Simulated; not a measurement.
# BW2 (I4/mcm): settings compared

Aim: see how the results for BW2 move with the level of theory and the settings. Levels: PBEsol, LDA, r2SCAN. Tasks: band structure.

Program: an electronic-structure code. These are calculated values, not measurements. Logs are shortened: lines on timing, memory, paths and dates and some standing lists are left out, and cuts for length are marked.

**1. The structure**

The structure is tetragonal, space group I4/mcm (No. 140). Conventional cell: a = 5.568 Å, b = 5.568 Å, c = 4.744 Å, α = 90.00°, β = 90.00°, γ = 90.00°. Around W (site symmetry m2m) lie 4 B at 2.38 Å and 3 W at 2.66 to 2.69 Å. B (site symmetry 422) is surrounded by 2 B at 2.37 Å and 8 W at 2.38 Å.

**2. Band structure, PBEsol**

File input.yaml:

```yaml
crystal:
  lattice:
    - [-2.784, 2.784, 2.372]
    - [2.784, -2.784, 2.372]
    - [2.784, 2.784, -2.372]
  atoms:
    - { symbol: W, position: [0.8308, 0.6692, 0.5] }
    - { symbol: W, position: [0.3308, 0.8308, 0.1616] }
    - { symbol: W, position: [0.1692, 0.3308, 0.5] }
    - { symbol: W, position: [0.6692, 0.1692, 0.8384] }
    - { symbol: B, position: [0.75, 0.75, 0.0] }
    - { symbol: B, position: [0.25, 0.25, 0.0] }
kpoints:
  mp_grid: { grid: [7, 7, 7] }
  band_path:
    path:
      - [0.0, 0.0, 0.0]
      - [0.0, 0.0, 0.5]
      - [-0.5, 0.5, 0.5]
      - [0.0, 0.0, 0.0]
      - [0.4314808966, 0.4314808966, -0.4314808966]
      - [0.25, 0.25, 0.25]
      - [0.0, 0.5, 0.0]
      - [-0.4314808966, 0.5685191034, 0.4314808966]
    npoints: 10
scf:
  occupations: { method: fermi_dirac, width: 0.05 }
hamiltonian:
  xc: pbesol
  pseudopotentials: { kind: all_electron, lapw: { basis_error: 0.002 } }
output:
  forces: true
  stress: true
  eigenvalues: true
```

Potentials or basis: all-electron LAPW, scalar-relativistic.

Command:

```console
dft run input.yaml --threads 4 --pin off --max-ram 12288MiB --backend cpu --events-out ev --progress --plain --runs-dir out
```

Log:

```text
Warning: RAYON_NUM_THREADS=4 ignored (pool sized by the plan → 4); use --threads N
LAPW: plane waves up to 8.640 Å⁻¹, error target 2.0e-3 eV per atom; small_component_spin mean_spin; B in spheres of 1.052 Å, 5 of its electrons in bands, Dirac shells []; W in spheres of 1.332 Å, 44 of its electrons in bands, Dirac shells [] (how accurate: hamiltonian.pseudopotentials.lapw.basis_error, Limitations)
Engine: dft, x86_64-unknown-linux-gnu
[... 59 lines left out ...]
       -3.923231      -0.000000       0.000000
       -0.000000      -3.923231      -0.000000
        0.000000      -0.000000      -2.328313
  P = ⅓ Tr σ = -3.3916 GPa (-33.916 kbar)
--- Band table (eV; the first three rows and the last of 40) ---
  k-point 0: bands = ["-390.2999", "-390.2999", "-390.2999", "-390.2999", "-390.2826", "-390.2826", "-390.2826", "-390.2826", "-390.2646", "-390.2646", "-390.2646", "-390.2646", "-205.5988", "-205.5988", "-205.5988", "-205.5988", "-205.5751", "-205.5751", "-205.5751", "-205.5751", "-205.5695", "-205.5695", "-205.5695", "-205.5695", "-205.5563", "-205.5563", "-205.5563", "-205.5563", "-205.5467", "-205.5467", "-205.5467", "-205.5467", "-145.5721", "-145.5719", "-46.7804", "-46.6951", "-46.6216", "-46.6216", "-11.3904", "-11.3519", "-11.3519", "-11.2741", "-11.2741", "-11.1472", "-11.1117", "-10.8370", "-10.7777", "-10.4682", "-10.4484", "-10.4484", "-0.9709", "-0.9709", "-0.9661", "-0.9661", "-0.9561", "-0.9560", "-0.9548", "-0.9546", "-0.9523", "-0.9511", "-0.9475", "-0.9475", "-0.9462", "-0.9431", "-0.9367", "-0.9367", "-0.9314", "-0.9276", "-0.9276", "-0.9269", "-0.9258", "-0.9251", "-0.9187", "-0.9176", "-0.8833", "-0.8833", "-0.8796", "-0.8796", "15.0273", "19.0165", "21.3302", "22.5611", "22.5611", "22.7156", "22.9833", "23.7898", "23.7898", "24.0442", "24.0442", "24.5446", "25.8305", "26.2132", "27.3103", "28.0462", "28.0462", "28.7210", "29.7091", "29.7091", "30.7144", "32.9948", "32.9948", "33.0985", "33.1454", "33.2868", "33.2868", "33.6759", "34.6722", "34.8525", "36.2644", "36.2644", "36.2999", "39.2958"]
  k-point 1: bands = ["-390.2999", "-390.2999", "-390.2999", "-390.2999", "-390.2826", "-390.2826", "-390.2826", "-390.2826", "-390.2646", "-390.2646", "-390.2646", "-390.2646", "-205.5988", "-205.5988", "-205.5988", "-205.5988", "-205.5751", "-205.5751", "-205.5751", "-205.5751", "-205.5695", "-205.5695", "-205.5695", "-205.5695", "-205.5563", "-205.5563", "-205.5563", "-205.5563", "-205.5467", "-205.5467", "-205.5467", "-205.5467", "-145.5721", "-145.5719", "-46.7743", "-46.6960", "-46.6269", "-46.6216", "-11.3958", "-11.3757", "-11.3522", "-11.2746", "-11.2744", "-11.1138", "-11.0601", "-10.8662", "-10.7456", "-10.5001", "-10.4749", "-10.4517", "-0.9715", "-0.9714", "-0.9661", "-0.9660", "-0.9557", "-0.9555", "-0.9554", "-0.9547", "-0.9525", "-0.9518", "-0.9477", "-0.9468", "-0.9463", "-0.9438", "-0.9369", "-0.9355", "-0.9338", "-0.9310", "-0.9278", "-0.9241", "-0.9238", "-0.9212", "-0.9175", "-0.9170", "-0.8852", "-0.8834", "-0.8814", "-0.8796", "15.2738", "19.1704", "20.9001", "21.9753", "22.9857", "23.0777", "23.1863", "23.3399", "23.7832", "23.7940", "24.1193", "24.4791", "25.9713", "26.2615", "27.2773", "27.5043", "27.6800", "29.2555", "29.7580", "30.2586", "30.8575", "32.2257", "32.6172", "32.6602", "32.7215", "33.2679", "33.5401", "34.3051", "34.7034", "34.8402", "36.4876", "36.5833", "37.2917", "39.2813"]
  k-point 2: bands = ["-390.2999", "-390.2999", "-390.2999", "-390.2999", "-390.2826", "-390.2826", "-390.2826", "-390.2826", "-390.2646", "-390.2646", "-390.2646", "-390.2646", "-205.5988", "-205.5988", "-205.5988", "-205.5988", "-205.5751", "-205.5751", "-205.5751", "-205.5751", "-205.5695", "-205.5695", "-205.5695", "-205.5695", "-205.5563", "-205.5563", "-205.5563", "-205.5563", "-205.5467", "-205.5467", "-205.5467", "-205.5467", "-145.5721", "-145.5719", "-46.7589", "-46.6976", "-46.6410", "-46.6217", "-11.4228", "-11.3663", "-11.3528", "-11.2692", "-11.2498", "-11.0622", "-10.9995", "-10.9307", "-10.6736", "-10.6090", "-10.4964", "-10.4621", "-0.9728", "-0.9727", "-0.9663", "-0.9657", "-0.9560", "-0.9549", "-0.9549", "-0.9544", "-0.9534", "-0.9522", "-0.9481", "-0.9475", "-0.9446", "-0.9443", "-0.9417", "-0.9377", "-0.9329", "-0.9277", "-0.9273", "-0.9225", "-0.9224", "-0.9162", "-0.9143", "-0.9130", "-0.8901", "-0.8864", "-0.8834", "-0.8796", "15.9387", "19.5953", "20.2237", "21.4004", "22.2392", "23.0856", "23.3191", "23.3409", "23.6817", "23.9110", "24.2992", "24.3992", "26.2965", "26.7645", "26.8782", "27.0006", "27.2159", "29.6313", "29.7991", "31.0440", "31.1334", "31.2239", "32.0002", "32.1126", "32.4789", "32.8716", "33.8639", "34.7084", "34.9270", "35.4093", "37.0431", "37.2123", "38.3779", "38.4770"]
  k-point 39: bands = ["-390.2999", "-390.2999", "-390.2999", "-390.2999", "-390.2826", "-390.2826", "-390.2826", "-390.2826", "-390.2646", "-390.2646", "-390.2646", "-390.2646", "-205.5988", "-205.5988", "-205.5988", "-205.5988", "-205.5751", "-205.5751", "-205.5751", "-205.5751", "-205.5695", "-205.5695", "-205.5695", "-205.5695", "-205.5563", "-205.5563", "-205.5563", "-205.5563", "-205.5467", "-205.5467", "-205.5467", "-205.5467", "-145.5721", "-145.5719", "-46.7038", "-46.6976", "-46.6694", "-46.6487", "-11.6489", "-11.4399", "-11.3923", "-11.1722", "-11.1562", "-11.0870", "-10.8279", "-10.8140", "-10.6192", "-10.6148", "-10.5644", "-10.5506", "-0.9765", "-0.9728", "-0.9690", "-0.9624", "-0.9624", "-0.9583", "-0.9542", "-0.9542", "-0.9516", "-0.9498", "-0.9496", "-0.9439", "-0.9414", "-0.9401", "-0.9393", "-0.9366", "-0.9339", "-0.9337", "-0.9222", "-0.9194", "-0.9098", "-0.9094", "-0.9088", "-0.9050", "-0.8994", "-0.8978", "-0.8945", "-0.8881", "18.0768", "19.5041", "20.2739", "20.2871", "21.3520", "22.2472", "22.7372", "23.5088", "23.8017", "24.6399", "24.7558", "25.0144", "25.4337", "26.0358", "26.4700", "27.3534", "27.7039", "27.8267", "28.7605", "29.6603", "30.0076", "30.2102", "30.6289", "31.4860", "32.4182", "33.7887", "34.0831", "36.0145", "36.4086", "37.2924", "38.0578", "38.5457", "39.8427", "39.8877"]
```

bands.tsv:

```text
[... 85 lines left out ...]
```

Run time: 27 s. Hardware: 4 threads of Intel Xeon 6975P-C (Granite Rapids), shared host; peak memory 1 GiB.

Results:

```yaml
Free_energy: -1757643.6482 eV
Pressure: -3.4 GPa
Largest_force: 0.106 eV/Å
Band_gap_along_the_path: none (metal or under the smearing width)
```

Forces in eV/Å, atoms in the order of the input:
```
W    0.075 -0.075  0.000
W   -0.075 -0.075  0.000
W   -0.075  0.075  0.000
W    0.075  0.075  0.000
B    0.000  0.000  0.000
B    0.000  0.000  0.000
```

Stress tensor (GPa, compression positive):
```
-3.92  0.00  0.00
 0.00 -3.92  0.00
 0.00  0.00 -2.33
```

Levels at the corners of the path, in eV from the Fermi level:
```tsv
point	band 91	band 92	band 93	band 94	band 95	band 96
Γ	-1.47	-1.08	0.01	0.75	0.75	1.43
X	-1.22	-0.54	-0.53	0.36	0.40	0.74
M	-1.89	-1.88	-1.06	0.05	0.05	0.19
Γ	-1.47	-1.08	0.01	0.75	0.75	1.43
Z	-1.86	-1.32	-0.91	-0.35	-0.35	0.59
P	-2.06	-2.06	0.12	0.12	1.49	1.49
N	-1.71	-1.71	0.30	0.30	1.94	1.94
Z1	-1.86	-1.32	-0.91	-0.35	-0.35	0.59
```

Caveat: spin-orbit coupling is left out, which moves the levels of the heavy elements.

**3. Band structure, LDA**

Edit input.yaml of step 2 so:

```diff
@@ -28,3 +28,3 @@
 hamiltonian:
-  xc: pbesol
+  xc: lda
   pseudopotentials: { kind: all_electron, lapw: { basis_error: 0.002 } }
```

Potentials or basis: all-electron LAPW, scalar-relativistic.

Command:

```console
dft run input.yaml --threads 4 --pin off --max-ram 12288MiB --backend cpu --events-out ev --progress --plain --runs-dir out
```

Log:

```text
Warning: RAYON_NUM_THREADS=4 ignored (pool sized by the plan → 4); use --threads N
LAPW: plane waves up to 8.639 Å⁻¹, error target 2.0e-3 eV per atom; small_component_spin mean_spin; B in spheres of 1.052 Å, 5 of its electrons in bands, Dirac shells []; W in spheres of 1.332 Å, 44 of its electrons in bands, Dirac shells [] (how accurate: hamiltonian.pseudopotentials.lapw.basis_error, Limitations)
[... 67 lines left out ...]
  k-point 2: bands = ["-389.9831", "-389.9831", "-389.9831", "-389.9831", "-389.9660", "-389.9660", "-389.9660", "-389.9660", "-389.9484", "-389.9484", "-389.9484", "-389.9484", "-205.5946", "-205.5946", "-205.5946", "-205.5946", "-205.5714", "-205.5714", "-205.5714", "-205.5714", "-205.5659", "-205.5659", "-205.5659", "-205.5659", "-205.5529", "-205.5529", "-205.5529", "-205.5529", "-205.5436", "-205.5436", "-205.5436", "-205.5435", "-144.6358", "-144.6357", "-46.9648", "-46.9036", "-46.8470", "-46.8277", "-11.6192", "-11.5630", "-11.5493", "-11.4666", "-11.4467", "-11.2593", "-11.1970", "-11.1281", "-10.8706", "-10.8065", "-10.6935", "-10.6598", "-1.2049", "-1.2048", "-1.1983", "-1.1977", "-1.1886", "-1.1876", "-1.1870", "-1.1865", "-1.1857", "-1.1844", "-1.1807", "-1.1802", "-1.1772", "-1.1770", "-1.1743", "-1.1705", "-1.1657", "-1.1609", "-1.1601", "-1.1555", "-1.1553", "-1.1490", "-1.1474", "-1.1462", "-1.1234", "-1.1198", "-1.1166", "-1.1130", "15.8528", "19.4771", "20.0892", "21.2494", "22.0797", "22.9166", "23.1496", "23.1735", "23.5113", "23.7640", "24.1435", "24.2394", "26.0977", "26.5743", "26.6751", "26.7968", "27.0191", "29.4172", "29.5678", "30.8181", "30.9005", "31.0103", "31.7574", "31.8816", "32.2898", "32.6318", "33.6677", "34.5278", "34.6350", "35.1635", "36.8393", "36.9859", "38.2241", "38.3035"]
  k-point 39: bands = ["-389.9831", "-389.9831", "-389.9831", "-389.9831", "-389.9660", "-389.9660", "-389.9660", "-389.9660", "-389.9484", "-389.9484", "-389.9484", "-389.9484", "-205.5946", "-205.5946", "-205.5946", "-205.5946", "-205.5714", "-205.5714", "-205.5714", "-205.5714", "-205.5659", "-205.5659", "-205.5659", "-205.5659", "-205.5529", "-205.5529", "-205.5529", "-205.5529", "-205.5436", "-205.5436", "-205.5436", "-205.5436", "-144.6358", "-144.6357", "-46.9098", "-46.9037", "-46.8755", "-46.8548", "-11.8448", "-11.6359", "-11.5892", "-11.3691", "-11.3533", "-11.2841", "-11.0255", "-11.0117", "-10.8168", "-10.8125", "-10.7614", "-10.7477", "-1.2085", "-1.2048", "-1.2011", "-1.1949", "-1.1948", "-1.1903", "-1.1866", "-1.1865", "-1.1843", "-1.1821", "-1.1819", "-1.1766", "-1.1740", "-1.1726", "-1.1719", "-1.1692", "-1.1666", "-1.1664", "-1.1551", "-1.1523", "-1.1431", "-1.1426", "-1.1420", "-1.1383", "-1.1327", "-1.1311", "-1.1278", "-1.1213", "18.0055", "19.3578", "20.1294", "20.1498", "21.2286", "22.0710", "22.5905", "23.3350", "23.6620", "24.4785", "24.5780", "24.8264", "25.2531", "25.8549", "26.2733", "27.1479", "27.4942", "27.6172", "28.5253", "29.4570", "29.7919", "29.9926", "30.4316", "31.2654", "32.2073", "33.5514", "33.9539", "35.7279", "36.1343", "36.9525", "37.8725", "38.3241", "39.5817", "39.7375"]
```

It took 26 s on 4 threads of Intel Xeon 6975P-C (Granite Rapids), shared host; peak memory 1 GiB.

What came out:

| Item | Value |
| --- | --- |
| Free energy | -1757131.5479 eV |
| Pressure | -9.3 GPa |
| Largest force | 0.145 eV/Å |
| Band gap along the path | none (metal or under the smearing width) |

Forces on the atoms (eV/Å):
```
W    0.102 -0.102  0.000
W   -0.102 -0.102  0.000
W   -0.102  0.102  0.000
W    0.102  0.102  0.000
B    0.000  0.000  0.000
B    0.000  0.000  0.000
```

Levels at the corners of the path, in eV from the Fermi level:
| point | band 90 | band 91 | band 92 | band 93 | band 94 | band 95 | band 96 | band 97 |
| --- | --- | --- | --- | --- | --- | --- | --- | --- |
| Γ | -2.72 | -1.47 | -1.08 | 0.00 | 0.73 | 0.73 | 1.40 | 2.40 |
| X | -2.19 | -1.21 | -0.54 | -0.54 | 0.36 | 0.39 | 0.73 | 2.79 |
| M | -1.88 | -1.88 | -1.86 | -1.06 | 0.04 | 0.04 | 0.18 | 1.43 |
| Γ | -2.72 | -1.47 | -1.08 | 0.00 | 0.73 | 0.73 | 1.40 | 2.40 |
| Z | -1.86 | -1.86 | -1.32 | -0.87 | -0.36 | -0.36 | 0.57 | 0.93 |
| P | -3.19 | -2.04 | -2.04 | 0.11 | 0.11 | 1.47 | 1.47 | 2.59 |
| N | -2.89 | -1.65 | -1.65 | 0.29 | 0.29 | 1.93 | 1.93 | 2.51 |
| Z1 | -1.86 | -1.86 | -1.32 | -0.87 | -0.36 | -0.36 | 0.57 | 0.93 |

Caveat: spin-orbit coupling is left out, which moves the levels of the heavy elements.

**4. Band structure, r2SCAN**

Edit input.yaml of step 3 so:

```diff
@@ -28,3 +28,3 @@
 hamiltonian:
-  xc: lda
+  xc: r2scan
   pseudopotentials: { kind: all_electron, lapw: { basis_error: 0.002 } }
```

Command:

```console
dft run input.yaml --threads 4 --pin off --max-ram 12288MiB --backend cpu --events-out ev --progress --plain --runs-dir out
```

It took 25 s on 4 threads of Intel Xeon 6975P-C (Granite Rapids), shared host; peak memory 1.2 GiB.

The run converged. Its results:

```yaml
Free_energy: -1758358.9496 eV
Pressure: 0.1 GPa
Largest_force: 0.096 eV/Å
Band_gap_along_the_path: none (metal or under the smearing width)
```

Forces on the atoms (eV/Å):
```
W    0.068 -0.068  0.000
W   -0.068 -0.068  0.000
W   -0.068  0.068  0.000
W    0.068  0.068  0.000
B    0.000  0.000  0.000
B    0.000  0.000  0.000
```

Stress tensor (GPa, compression positive):
```
-0.30  0.00  0.00
 0.00 -0.30  0.00
 0.00  0.00  0.89
```

Levels at the corners of the path, in eV from the Fermi level:
```tsv
point	band 90	band 91	band 92	band 93	band 94	band 95	band 96	band 97
Γ	-2.99	-1.57	-1.08	-0.03	0.86	0.86	1.57	2.51
X	-2.43	-1.21	-0.57	-0.56	0.35	0.41	0.76	3.06
M	-2.04	-2.03	-2.03	-1.06	0.08	0.08	0.31	1.67
Γ	-2.99	-1.57	-1.08	-0.03	0.86	0.86	1.57	2.51
Z	-2.00	-2.00	-1.33	-1.07	-0.34	-0.34	0.72	1.12
P	-3.40	-2.24	-2.24	0.16	0.16	1.62	1.62	2.67
N	-3.08	-1.91	-1.91	0.33	0.33	2.06	2.06	2.67
Z1	-2.00	-2.00	-1.33	-1.07	-0.34	-0.34	0.72	1.12
```

Caveat: spin-orbit coupling is left out, which moves the levels of the heavy elements.

**5. The runs side by side**

| level | pressure (GPa) | largest force (eV/Å) |
| --- | --- | --- |
| PBEsol | -3.4 | 0.11 |
| LDA | -9.3 | 0.14 |
| r2SCAN | 0.1 | 0.10 |

Alike in all rows: task band structure; potentials or basis all-electron LAPW, scalar-relativistic; no spin polarisation; cell as given; k mesh 7 × 7 × 7; cutoff (eV) 284; smearing fermi-dirac 0.05 eV; basis error allowed 0.002 eV/atom.

The pressure there spans -9.3 GPa (LDA) to 0.1 GPa (r2SCAN); a positive pressure means that this level wants a larger cell, a negative one a smaller.

Caveats: spin-orbit coupling is left out, which moves the levels of the heavy elements.

Compare energies only between runs with the same functional and basis.
